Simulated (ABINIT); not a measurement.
Crystal: ZrS3.

```
Zr S
1.0
     5.17848    0.00000    0.00000
     0.00000    3.65162    0.00000
    -1.18822    0.00000    9.12082
Zr S
2 6
Cartesian
  3.2901 0.9129 3.1760
  0.7002 2.7387 5.9448
  2.2588 2.7387 1.6070
  1.7315 0.9129 7.5138
  3.2899 2.7387 5.0419
  0.7004 0.9129 4.0789
  -0.3281 0.9129 7.5164
  4.3184 2.7387 1.6044
```

The cell comes from a database or a generator and needn't be the stable form of this composition.

| Quantity | Value |
| --- | --- |
| Program | ABINIT 10.8.3 (patched build) |
| Task | relaxation of cell and atoms |
| Functional | LDA |
| Potentials or basis | JTH PAW LDA v2.0 |
| Cutoff | 544 eV |
| k mesh | 4 × 5 × 2 |
| Occupations | fermi-dirac, width 0.05 eV |
| Spin | no spin polarisation |

At the start: pressure -4.4 GPa; volume 21.56 Å³/atom.

**Question.** How do energy, volume and symmetry change on relaxing?

**Answer.** Over 33 steps the energy falls by 23.7 meV/atom and the volume is 19.65 Å³/atom (-8.9 %); space group P2_1/m (No. 11, to 0.05 Å).

The path:
```csv
step,energy change (eV),largest force (eV/Å),pressure (GPa),volume (Å³)
1,0.0000,0.3069,-4.43,172.47
2,-0.0595,0.3129,-3.23,170.15
3,-0.1380,0.4586,0.27,163.53
4,-0.1469,0.3388,0.20,163.14
5,-0.1648,0.1335,-0.13,161.93
6,-0.1677,0.1223,-0.15,161.60
7,-0.1708,0.1004,-0.11,161.17
8,-0.1717,0.0714,-0.07,161.09
9,-0.1725,0.0816,-0.02,161.01
10,-0.1739,0.1224,0.04,160.81
11,-0.1770,0.1759,0.10,160.23
12,-0.1809,0.1887,0.13,159.26
13,-0.1838,0.1825,0.06,158.61
14,-0.1855,0.1064,-0.04,158.37
15,-0.1861,0.0734,-0.07,158.29
16,-0.1868,0.0754,-0.07,158.16
17,-0.1874,0.0649,-0.04,158.00
18,-0.1880,0.0738,0.00,157.83
19,-0.1884,0.0618,0.04,157.62
20,-0.1889,0.0535,0.06,157.34
21,-0.1892,0.0415,0.04,157.29
22,-0.1894,0.0187,0.01,157.32
23,-0.1894,0.0151,0.00,157.34
24,-0.1894,0.0149,-0.01,157.35
25,-0.1895,0.0179,-0.01,157.35
26,-0.1895,0.0230,-0.02,157.34
27,-0.1896,0.0219,-0.02,157.32
28,-0.1897,0.0130,-0.01,157.28
29,-0.1898,0.0079,0.00,157.24
30,-0.1898,0.0121,0.01,157.22
31,-0.1898,0.0159,0.01,157.21
32,-0.1899,0.0127,0.01,157.20
33,-0.1899,0.0058,0.00,157.21
```

Final structure:
```xyz
8
Lattice="5.0253 0.0000 0.0156 0.0000 3.5824 0.0000 -1.1256 0.0000 8.7290" Properties=species:S:1:pos:R:3 pbc="T T T"
Zr    3.2099    0.8956    3.0069
Zr    0.6898    2.6868    5.7377
S     2.1601    2.6868    1.4826
S     1.7396    0.8956    7.2621
S     3.2068    2.6868    4.8649
S     0.6929    0.8956    3.8798
S    -0.3339    0.8956    7.2921
S     4.2336    2.6868    1.4525
```

A run of the LDA cell relaxation behind this (8 atoms in its input) needed 24 min (wall time) on 4 MPI ranks of Arm Neoverse V1. Launch command: `mpirun --bind-to none -np 4 abinit run.abi > log 2>&1`. The host was shared, so the time is rough.
